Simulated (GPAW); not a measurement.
# TiS2 (P-3m1) in GPAW: a series of runs

The runs below take TiS2 through band structure, Fermi surface, with PBE+D3(BJ), optPBE-vdW.

All numbers are computed with GPAW 26.7.0; they aren't measurements. Logs are shortened: lines on timing, memory, paths and dates and some standing lists are left out, and cuts for length are marked. The log counts tension as positive stress, the text compression.

## Step 1: The structure

Symmetry: P-3m1, No. 164, trigonal system. Conventional cell: a = 3.412 Å, b = 3.412 Å, c = 5.695 Å, α = 90.00°, β = 90.00°, γ = 120.00°. Ti (site symmetry -3m) has 6 S at 2.43 Å as nearest neighbours. Around S (site symmetry 3m) lie 3 Ti at 2.43 Å.

## Step 2: Band structure, PBE+D3(BJ) (atoms moved at random, drawn with an rms of 0.05 Å)

Input file run.py:

```python
from ase import Atoms
from ase.calculators.mixing import SumCalculator
from ase.dft.bandgap import bandgap
from ase.io import write
from ase.units import GPa
from dftd3.ase import DFTD3
from gpaw import GPAW, PW

atoms = Atoms(['Ti', 'S', 'S'],
              cell=[[3.412, 0.0, 0.0],
                    [-1.706, 2.9548786777, 0.0],
                    [0.0, 0.0, 5.695]],
              scaled_positions=[[-0.004747, 0.004046, -0.000469],
                                [0.655826, 0.312359, 0.756872],
                                [0.329429, 0.664705, 0.241469]],
              pbc=True)

calc = GPAW(mode=PW(600),
            xc='PBE',
            kpts={'size': (9, 9, 5), 'gamma': True},
            occupations={'name': 'fermi-dirac', 'width': 0.1},
            nbands=24,
            convergence={'density': 1e-05, 'energy': 1e-05},
            maxiter=150,
            txt='gpaw.txt')
atoms.calc = SumCalculator([calc, DFTD3(method='pbe', damping='d3bj')])
energy = atoms.get_potential_energy()
forces = atoms.get_forces()
stress = atoms.get_stress()
calc.write('gs.gpw')
write('result.traj', atoms)
print(f'Energy: {energy:.6f} eV')
print('Forces (eV/A):')
print(forces.round(4))
print('Stress (GPa):', (stress / GPa).round(3))
print('Fermi level:', round(calc.get_fermi_level(), 4), 'eV')
print(f'Gap: {bandgap(calc)[0]:.4f} eV, direct: {bandgap(calc, direct=True)[0]:.4f} eV')

path = atoms.cell.bandpath('GMKGALHA,LM,KH', npoints=80, eps=1e-4)
bs_calc = calc.fixed_density(kpts=path, symmetry='off', nbands=37,
                             convergence={'bands': 'CBM+6.0', 'eigenstates': 1e-6}, txt='bands.txt')
bs = bs_calc.band_structure()
bs.write('bs.json')
print(f'Gap on the path: {bandgap(bs_calc)[0]:.4f} eV')
```

Potentials or basis: GPAW PAW data sets (gpaw-data 1.2.1), pw.

Started as:

```console
$ OMP_NUM_THREADS=1 python run.py
```

gpaw.txt:

```text
__  _  _
 | _ |_)|_||  |
 |__||  | ||/\| - 26.7.0

Input parameters:
  mode=PW(ecut=600.0),
  convergence={'density': 1e-05, 'energy': 1e-05},
  kpts=MonkhorstPack(size=(9, 9, 5), gamma=True),
  maxiter=150,
  nbands=24,
  occupations=Occupations(name='fermi-dirac', width=0.1),
  xc=XC(name='PBE')

Diagonalizing LCAO Hamiltonian
Converting LCAO to pw mode

            S

         S

       Ti

Atoms  # Å, Bohr magnetons
|   | symbol |         x |        y |         z |    initial magnetic moments |
|---|--------|-----------|----------|-----------|-----------------------------|
| 0 |     Ti | -0.023099 | 0.011955 | -0.002671 | ( 0.0000,  0.0000,  0.0000) |
| 1 |      S |  1.704794 | 0.922983 |  4.310386 | ( 0.0000,  0.0000,  0.0000) |
| 2 |      S | -0.009975 | 1.964123 |  1.375166 | ( 0.0000,  0.0000,  0.0000) |

Unit cell  # Å
| periodic |         x |        y |        z |  lengths |     angles |
|----------|-----------|----------|----------|----------|------------|
|      yes |  3.412000 | 0.000000 | 0.000000 | 3.412000 |  90.000000 |
|      yes | -1.706000 | 2.954879 | 0.000000 | 3.412000 |  90.000000 |
|      yes |  0.000000 | 0.000000 | 5.695000 | 5.695000 | 120.000000 |

Number of symmetries: 1
Symmetry operations  # r_c * U_cc + t_c -> r_c
|   | kind |            matrix            |
|---|------|------------------------------|
| 0 |  E   |  1, 0, 0,  0, 1, 0,  0, 0, 1 |

BZ-sampling:
  Number of BZ points: 405
  Number of IBZ points: 203

  Monkhorst-Pack size: [9, 9, 5]
  Monkhorst-Pack shift: [0, 0, 0]

K-points  # in reciprocal-cell coordinates
|     |                                coordinates |     weight |
|-----|--------------------------------------------|------------|
|   0 | (  0.00000000,   0.00000000,   0.00000000) | 0.00246914 |
|   1 | (  0.00000000,   0.00000000,   0.20000000) | 0.00493827 |
|   2 | (  0.00000000,   0.00000000,   0.40000000) | 0.00493827 |
|   3 | (  0.00000000,   0.11111111,  -0.40000000) | 0.00493827 |
|   4 | (  0.00000000,   0.11111111,  -0.20000000) | 0.00493827 |
|   5 | (  0.00000000,   0.11111111,   0.00000000) | 0.00493827 |
|   6 | (  0.00000000,   0.11111111,   0.20000000) | 0.00493827 |
|   7 | (  0.00000000,   0.11111111,   0.40000000) | 0.00493827 |
|   8 | (  0.00000000,   0.22222222,  -0.40000000) | 0.00493827 |
|   9 | (  0.00000000,   0.22222222,  -0.20000000) | 0.00493827 |
| ... |                                            |            |
| 202 | (  0.44444444,   0.44444444,   0.40000000) | 0.00493827 |

Plane wave coefficients: 1943
Cutoff: 600.0 eV

Spin-components: 1 (collinear spins)
Bands:           24
Projectors:      16
Spin-degeneracy: 2
Datatype:        complex128

Parallelization:
  kpt:    1
  domain: 1
  band:   1

Density:
  Valence electrons: 24.0
  Components: 1
  Grid points: [20 20 35]
  Charge: 0.0  # |e|

Potential:
  Grid points: [20 20 35]

species:
  Ti:
    name:    Titanium
    Z:       22.0
    valence: 12
    core:    10
    charge:  0.0  # [|e|]
    compensation charges:
      type: gauss
      rc: 0.38  # [Å]
      lmax: 2
    cutoffs:
      filter: 2.23  # [Å]
      core: 1.02  # [Å]
    projectors
    | kind |    occ | energy [eV] | rcut [Å] |
    |------|--------|-------------|----------|
    |   3s |  2.000 |     -62.623 |    1.270 |
    |   4s |  2.000 |      -4.466 |    1.270 |
    |   3p |  6.000 |     -38.862 |    1.058 |
    |   4p |  0.000 |      -1.466 |    1.058 |
    |   3d |  2.000 |      -4.258 |    1.058 |
    |    d |        |      22.953 |    1.058 |

    Using partial waves for Ti as LCAO basis

  S:
    name:    Sulfur
    Z:       16.0
    valence: 6
    core:    10
    charge:  0.0  # [|e|]
    compensation charges:
      type: gauss
      rc: 0.24  # [Å]
      lmax: 2
    cutoffs:
      filter: 1.77  # [Å]
      core: 1.66  # [Å]
    projectors
    | kind |    occ | energy [eV] | rcut [Å] |
    |------|--------|-------------|----------|
    |   3s |  2.000 |     -17.254 |    0.974 |
    |   3p |  4.000 |      -7.008 |    0.979 |
    |    s |        |       9.957 |    0.974 |
    |    p |        |      20.203 |    0.979 |
    |    d |        |       0.000 |    0.900 |

    Using partial waves for S as LCAO basis

Reference energy: -44939.254077  # eV

eigensolver:
  PPCG
  Converge bands: occupied
  niter=2

density mixing:
  MSR1-Mixer
  Pratt-step length: 0.05
  Maximum mixing coefficient: 0.75
  Old densities: 10
  SVD Regularization: 0.005
  Good broyden scale: 1.0
  Trust region scale: 1.0
  Backstep threshold: 4.0
  History deletion threshold: 6.0
  Fourier metric: weight=20.0, sigma=0.015

occupation numbers:
  Fermi-Dirac:
    width: 0.1000  # eV

poisson solver:
  ecut: 4800.0  # eV

xc functional:
  name: PBE with 2 nearest neighbor stencil

convergence criteria:
[... 6 lines left out ...]
|iter     | |      energy | eigst |  dens |
|---------|-|-------------|-------|-------|
|iter:   1| |  -19.503385 | +0.11 |       |
|iter:   2| |  -19.248908 | -2.00 | -1.04 |
|iter:   3| |  -18.680906 | -1.50 | -1.10 |
|iter:   4| |  -18.688808 | -2.94 | -1.56 |
|iter:   5| |  -18.696362 | -3.36 | -1.81 |
|iter:   6| |  -18.695106 | -3.98 | -2.29 |
|iter:   7| |  -18.694738 | -5.25 | -2.88 |
|iter:   8| |  -18.694774 | -6.21 | -3.50 |
|iter:   9| |  -18.694771c| -7.48c| -4.24 |
|iter:  10| |  -18.694772c| -7.75c| -4.61 |
|iter:  11| |  -18.694773c| -8.02c| -5.07c|

Converged in 11 steps
Energy contributions relative to reference atoms: (reference = -44939.254077)

Energy contributions:
  Kinetic:          23.107203
  Coulomb:         -24.984733
  Zero:              0.263227
  External:          0.000000
  Xc:              -17.072441
  Entropy:          -0.016058
  Spinorbit:         0.000000
  ----------------------------
  Free energy:     -18.702801
  Extrapolated:    -18.694773

dipole moment: (16.077257, -9.532191, 18.139722)  # |e|*Ang

Fermi level: 5.831
Eigenvalues  # (at kpt = [0.000, 0.000, 0.000])
| band index |      eig [eV] | occ [0-2] |
|------------|---------------|-----------|
|          0 |       -51.753 |     2.000 |
|        ... |               |           |
|          4 |        -7.994 |     2.000 |
|          5 |        -6.251 |     2.000 |
|          6 |         0.520 |     2.000 |
|          7 |         2.857 |     2.000 |
|          8 |         2.902 |     2.000 |
|          9 |         5.751 |     1.379 |
[... 8 lines left out ...]
|         18 |        12.803 |     0.000 |
|         19 |        15.312 |     0.000 |
|        ... |               |           |
|         23 |        18.312 |     0.000 |

Gap: 0.080 eV
Transition (v -> c):
  (s=0, k=0, n=11, [0.00, 0.00, 0.00]) -> (s=0, k=162, n=12, [0.44, -0.44, 0.40])
Direct/indirect transitions are different
Direct gap: 0.545 eV
Transition at: (s=0, k=0, n=11, [0.00, 0.00, 0.00])

Forces  # eV/Ang
|        x |        y |        z |
|----------|----------|----------|
|  0.06271 | -0.10855 |  0.01420 |  # Ti   0
| -0.07245 |  0.24979 | -0.50347 |  # S    1
|  0.00981 | -0.14130 |  0.48926 |  # S    2

Stress tensor  # eV/Ang^3
|         x |         y |         z |
|-----------|-----------|-----------|
| -0.018345 |  0.000572 | -0.001941 |
|  0.000572 | -0.012410 |  0.008992 |
| -0.001941 |  0.008992 | -0.031932 |

# Writing to gs.gpw (mode='')
```

It took 2.7 min on 1 thread of Arm Neoverse V2, shared host; peak memory 0.54 GiB.

Results:

* Free energy: -19.8525 eV
* Pressure: 0.0 GPa
* Largest force: 0.581 eV/Å
* Band gap on the k mesh: 0.08 eV, indirect (least direct gap 0.55 eV)
* Band gap along the path: 0.07 eV, indirect (least direct gap 0.55 eV)
* Dispersion energy per atom: -0.383 eV

Forces in eV/Å, atoms in the order of the input:
```
Ti   0.062 -0.108  0.014
S   -0.072  0.250 -0.520
S    0.010 -0.142  0.505
```

Levels at the corners of the path, in eV from the valence-band top:
```
point  band 9  band 10  band 11  band 12  band 13  band 14  band 15  band 16
    Γ   -2.91    -0.06    -0.04     0.00     0.55     0.59     1.07     3.59
    M   -2.88    -2.71    -2.55    -1.63     0.32     1.54     1.93     3.88
    K   -4.12    -2.64    -2.56    -2.32     1.11     1.82     1.86     3.08
    Γ   -2.91    -0.06    -0.04     0.00     0.55     0.59     1.07     3.59
    A   -2.89    -2.27    -0.17    -0.14     0.52     0.55     1.64     3.86
    L   -2.87    -2.76    -1.38    -1.28     0.07     1.54     1.90     3.52
    H   -3.90    -2.94    -2.19    -2.16     1.14     1.57     1.57     3.67
    A   -2.89    -2.27    -0.17    -0.14     0.52     0.55     1.64     3.86
    L   -2.87    -2.76    -1.38    -1.28     0.07     1.54     1.90     3.52
    M   -2.88    -2.71    -2.55    -1.63     0.32     1.54     1.93     3.88
    K   -4.12    -2.64    -2.56    -2.32     1.11     1.82     1.86     3.08
    H   -3.90    -2.94    -2.19    -2.16     1.14     1.57     1.57     3.67
```

(Continued in part 2 of 2.)
